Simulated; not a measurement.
## Ti: competing structures

These are results of DFT PBEsol, scalar-relativistic, plane waves, PAW, not measurements. Settings: cutoff 420 eV, Γ-centred meshes no coarser than 0.19 Å⁻¹ for metals and 0.3 Å⁻¹ for insulators (2π included), Gaussian smearing.

All energies are static (0 K, no zero-point motion). Larger cells and other orderings weren't all tried, so the list isn't exhaustive. The k mesh leaves about 4 meV/atom of noise in metals. No run is spin-polarised.

```tsv
#	started from	space group	atoms	V (Å³/atom)	ΔE (meV/atom)	gap on mesh (eV)
1	database cell	P6/mmm (No. 191)	3	16.5	0	0.00
2	database cell	P6_3/mmc (No. 194)	2	16.7	14	0.00
3	samarium (9R) type	R-3m (No. 166)	3	16.8	40	0.00
4	dhcp type	P6_3/mmc (No. 194)	4	16.8	59	0.00
5	database cell	Fm-3m (No. 225)	1	16.7	70	0.00
6	database cell	Im-3m (No. 229)	1	16.5	118	0.00
7	black phosphorus type, changed	Fmmm (No. 69)	2	16.8	166	0.00
8	beta-tungsten (A15) type	Pm-3n (No. 223)	8	16.7	202	0.00
9	alpha-gallium type, changed	Fmmm (No. 69)	2	17.8	241	0.00
10	simple hexagonal type	P6/mmm (No. 191)	1	16.9	367	0.00
11	beta-tin type	I4_1/amd (No. 141)	2	16.7	434	0.00
12	simple cubic type	Pm-3m (No. 221)	1	17.5	855	0.00
13	alpha-boron type, changed	R-3m (No. 166)	12	19.4	902	0.00
14	graphite type, changed	P6_3/mmc (No. 194)	4	18.7	1002	0.00
15	lonsdaleite type, changed	P6/mmm (No. 191)	2	22.6	1503	0.00
16	diamond type	Fd-3m (No. 227)	2	21.0	2407	0.00
```

The lowest structure: Space group P6/mmm (No. 191), hexagonal, a = 4.515 Å, c = 2.799 Å. Ti on Wyckoff site a (1 atom of the primitive cell) has 14 Ti at 2.80–2.96 Å; Ti on Wyckoff site d (2 atoms of the primitive cell) is coordinated by 3 Ti at 2.61 Å, 2 Ti at 2.80 Å and 6 Ti at 2.96 Å.

```xyz
3
Lattice="4.5151 0.0000 0.0000 -2.2575 3.9102 0.0000 0.0000 0.0000 2.7988" Properties=species:S:1:pos:R:3 pbc="T T T"
Ti    0.0000    0.0000    0.0000
Ti    0.0000    2.6068    1.3994
Ti    2.2575    1.3034    1.3994
```

The second: Space group P6_3/mmc (No. 194), hexagonal, a = 2.900 Å, c = 4.591 Å. Ti is coordinated by 12 Ti at 2.84–2.90 Å.

Cost: 29 of the runs behind this (PBEsol cell relaxation) needed 1.9 s to 4.3 min of wall time each (median 25 s), on 1 to 2 threads of various Arm Neoverse and Intel Xeon processors (where recorded). Some hosts were shared, and the program was a development build.
